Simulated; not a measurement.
Input and command of a plane-wave DFT calculation:

```yaml
crystal:
  lattice:
    - [7.7337451206, 0.0, 0.0]
    - [0.0, 5.4685836187, 0.0]
    - [0.0, 0.0, 25.7803088404]
  atoms:
    - { symbol: In, position: [0.25, 0.5, 0.3103143585] }
    - { symbol: In, position: [0.75, 0.5, 0.3103143585] }
    - { symbol: P, position: [0.25, 0.0, 0.3103143585] }
    - { symbol: P, position: [0.75, 0.0, 0.3103143585] }
    - { symbol: In, position: [0.5, 0.0, 0.3853109884] }
    - { symbol: In, position: [0.0, 0.0, 0.3853109884] }
    - { symbol: P, position: [0.5, 0.5, 0.3853109884] }
    - { symbol: P, position: [0.0, 0.5, 0.3853109884] }
    - { symbol: In, position: [0.75, 0.5, 0.468385907] }
    - { symbol: In, position: [0.25, 0.5, 0.468385907] }
    - { symbol: P, position: [0.75, 0.0, 0.4626345768] }
    - { symbol: P, position: [0.25, 0.0, 0.4626345768] }
    - { symbol: In, position: [0.0, 0.0, 0.5327503723] }
    - { symbol: In, position: [0.5, 0.0, 0.5327503723] }
    - { symbol: P, position: [0.0, 0.5, 0.5381456114] }
    - { symbol: P, position: [0.5, 0.5, 0.5381456114] }
    - { symbol: B, position: [0.75, 0.75, 0.6277488824] }
    - { symbol: F, position: [0.75, 0.75, 0.5765470132] }
    - { symbol: F, position: [0.8851466555, 0.8346327953, 0.653349817] }
    - { symbol: F, position: [0.6148533445, 0.6653672047, 0.653349817] }
basis:
  ecutwfc: 420
kpoints:
  mp_grid: { grid: [3, 4, 1] }
hamiltonian:
  xc: pbe
  dispersion: d3bj
scf:
  occupations: { method: gaussian, width: 0.1 }
output:
  forces: true
  eigenvalues: true
  write_density: true
  write_potential: true
  elf: true
  volumetric_format: npy
relax:
  adjacent_minimum: "off"
  f_tol: 0.04
  max_steps: 100
  constraints: [{ sites: [0, 1, 2, 3, 4, 5, 6, 7] }]
efield:
  axis: 3
  dipole_correction: true
  ramp_width: 0.04
```

```bash
dft run input.yaml --threads 4 --pin off --max-ram 10240MiB --backend cpu --events-out ev --progress --plain --runs-dir out
```

Processor: Arm Neoverse V1, 4 threads, on a host shared with other jobs.

Task: Estimate time, memory and problem size.

Result: About 17 min on 4 threads of Arm Neoverse V1 (shared host), peak memory 2.6 GiB. It solves 104 bands at 7 k points (the mesh reduced by the symmetry that the task leaves, which can be less than the crystal's) with about 21245 plane waves, in 179 SCF iterations over 30 ionic steps.
